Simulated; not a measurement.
The system is MnPt.

```
Pt Mn
1.0
     2.83000    0.00000    0.00000
     0.00000    2.83000    0.00000
     0.00000    0.00000    3.66000
Pt Mn
1 1
Direct
  0.50000 0.50000 0.50000
  0.00000 0.00000 0.00000
```

| Property | Result |
| --- | --- |
| Program | unnamed code |
| Task | relaxation of cell and atoms |
| Functional | PBE0 |
| Potentials or basis | built-in PAW |
| Cutoff | 420 eV (not typed: the program's choice for these potentials) |
| k mesh | 5 × 5 × 4 |
| Occupations | fermi-dirac, width 0.05 eV |
| Spin | collinear spin, ferromagnetic start |
| Starting moments | [0.0, 4.0] μB |

At the start: volume 14.66 Å³/atom.

Where does the relaxation end?

It ends after 6 steps and the volume is 15.17 Å³/atom (+3.5 %); space group P4/mmm (No. 123, to 0.05 Å); moment 4.50 μB per cell.

The path:
```
step  energy change (eV)  largest force (eV/Å)  volume (Å³)
   1              0.0000                0.0000        29.31
   2             -0.1376                0.0000        30.91
   3             -0.1479                0.0000        30.52
   4             -0.1489                0.0000        30.33
   5             -0.1489                0.0000        30.33
   6             -0.1497                0.0000        30.33
```

Final structure:
```yaml
crystal:
  lattice:
    - [2.97265, 0.00000, 0.00000]
    - [0.00000, 2.97265, 0.00000]
    - [0.00000, 0.00000, 3.43265]
  atoms:
    - { symbol: Pt, position: [0.50000, 0.50000, 0.50000] }
    - { symbol: Mn, position: [0.00000, 0.00000, 0.00000] }
```

Caveat: the k mesh is coarse (spacing up to 0.44 Å⁻¹), so the values aren't converged, least of all with exact exchange; the magnetic or orbital state may not be the lowest; the plane-wave basis is chosen anew once the cell has moved, so the energies of steps on either side of that aren't comparable; the PAW data sets come from PBE, with cores solved anew for the run's functional, which leaves a small shift of forces and pressure.

The PBE0 cell relaxation behind this (2 atoms in its input) took 3.2 min on 2 threads of Intel Xeon Platinum 8259CL (Skylake/Cascade Lake), with a peak memory of 0.94 GiB. Command: `dft run input.yaml --threads 2 --pin off --max-ram 5632MiB --backend cpu --events-out ev --progress --plain --runs-dir out`. The host was shared, so the time is rough. The program was a development build.
